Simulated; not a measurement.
**SnO: do energies and stresses tell the same story?**

The calculation used DFT PBE+D3(BJ), scalar-relativistic, plane waves, PAW.

Cutoff 420 eV; k points 8×6×6 on the computed 4-atom cell (Γ-centred); Gaussian smearing, width 0.02 eV; no spin polarisation.

Relaxed cell: Pmn2_1, a = 3.346 Å, b = 5.712 Å, c = 3.921 Å, α = 90.00°, β = 90.00°, γ = 90.00°, 4 atoms in the primitive cell. This form isn't the usual stable structure of the compound.

Energies at zero smearing and pressures from the stress tensor, at volumes with shape and atoms relaxed:
| V (Å³/atom) | E − E(first) (meV/atom) | P (GPa) |
| --- | --- | --- |
| 16.486 | 0.00 | 3.647 |
| 17.048 | -10.36 | 2.317 |
| 17.610 | -16.58 | 1.364 |
| 18.172 | -19.75 | 0.589 |
| 18.734 | -20.68 | -0.002 |
| 19.296 | -19.84 | -0.437 |
| 19.858 | -17.91 | -0.735 |
| 20.608 | -14.22 | -0.986 |

Q: Check P = −dE/dV between neighbouring volumes, and get the bulk modulus from the pressures alone.

A: With 1 eV/Å³ = 160.2 GPa:
```tsv
middle V (Å³/atom)	−ΔE/ΔV (GPa)	mean P (GPa)
16.767	2.953	2.982
17.329	1.774	1.841
17.891	0.903	0.977
18.453	0.265	0.294
19.015	-0.240	-0.220
19.577	-0.551	-0.586
20.233	-0.788	-0.860
```

The two differ by 0.074 GPa at most. The mean of two end pressures misses the average over a step by about ΔV² P″/12, up to 0.029 GPa here; with that taken off 0.095 GPa remains, from the finite cutoff, the mesh or the relaxation's tolerance. Around V = 18.734 Å³/atom, the two neighbours give B = −V ΔP/ΔV = 18.734 × 1.027 / 1.124 = 17.1 GPa, against B0 = 15.7 GPa from the Birch–Murnaghan fit of the energies, which describes these points poorly (B0' = 10.3).

Wall times with 4 atoms in the input, where recorded: PBE+D3(BJ) fixed-volume relaxation (7 runs), 95 s to 2.2 min each on one thread (processor not recorded); PBE+D3(BJ) single point, 3.5 min on one thread of Intel Xeon at 2.5 GHz (Skylake/Cascade Lake); PBE+D3(BJ) cell relaxation, 8.1 min on one thread of Intel Xeon at 2.5 GHz (Skylake/Cascade Lake). This isn't a like-for-like benchmark. Some hosts were shared, and the program was a development build.
